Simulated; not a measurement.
SbAs:

```
Sb As
1.0
     2.03271    1.17359    3.71659
    -2.03271    1.17359    3.71659
     0.00000   -2.34718    3.71659
Sb As
1 1
Direct
  0.77090 0.77090 0.77090
  0.22910 0.22910 0.22910
```

The cell is a database's computed one.

* Program: an electronic-structure code
* Task: relaxation of cell and atoms
* Functional: PBEsol
* Dispersion: D3(BJ)
* Potentials or basis: all-electron LAPW, scalar-relativistic
* Basis error allowed: 0.001 eV/atom
* k mesh: 8 × 8 × 8
* Occupations: fermi-dirac, width 0.05 eV
* Spin: no spin polarisation

At the start: volume 26.60 Å³/atom.

Q: Where does the relaxation end?

A: Over 7 steps the energy falls by 50.3 meV/atom and the volume is 23.73 Å³/atom (-10.8 %); space group R3m (No. 160, to 0.05 Å).

Step by step:
```
step  energy change (eV)  largest force (eV/Å)  volume (Å³)
   1              0.0000                0.0947        53.20
   2             -0.0847                0.0680        47.03
   3             -0.0972                0.0569        47.52
   4             -0.0996                0.0005        47.57
   5             -0.1001                0.0188        47.53
   6             -0.1006                0.0063        47.46
   7             -0.1007                0.0063        47.46
```

Final structure:
```cif
data_structure
_symmetry_space_group_name_H-M 'P 1'
_symmetry_Int_Tables_number 1
_cell_length_a 4.1199
_cell_length_b 4.1199
_cell_length_c 4.1199
_cell_angle_alpha 58.246
_cell_angle_beta 58.246
_cell_angle_gamma 58.246
_cell_volume 47.46
loop_
_atom_site_label
_atom_site_type_symbol
_atom_site_fract_x
_atom_site_fract_y
_atom_site_fract_z
_atom_site_occupancy
Sb1 Sb 0.76387 0.76387 0.76387 1
As1 As 0.23614 0.23614 0.23614 1
```

Time and hardware: the PBEsol+D3(BJ) cell relaxation behind this (2 atoms in its input) took 6.5 min of wall time on one thread of Intel Xeon at 2.5 GHz (Skylake/Cascade Lake), with a peak memory of 0.42 GiB. The command was `dft run input.yaml --threads 1 --pin off --max-ram 3072MiB --backend cpu --events-out ev --progress --plain --runs-dir out`. The host was shared, so the time is rough. The program was a development build.
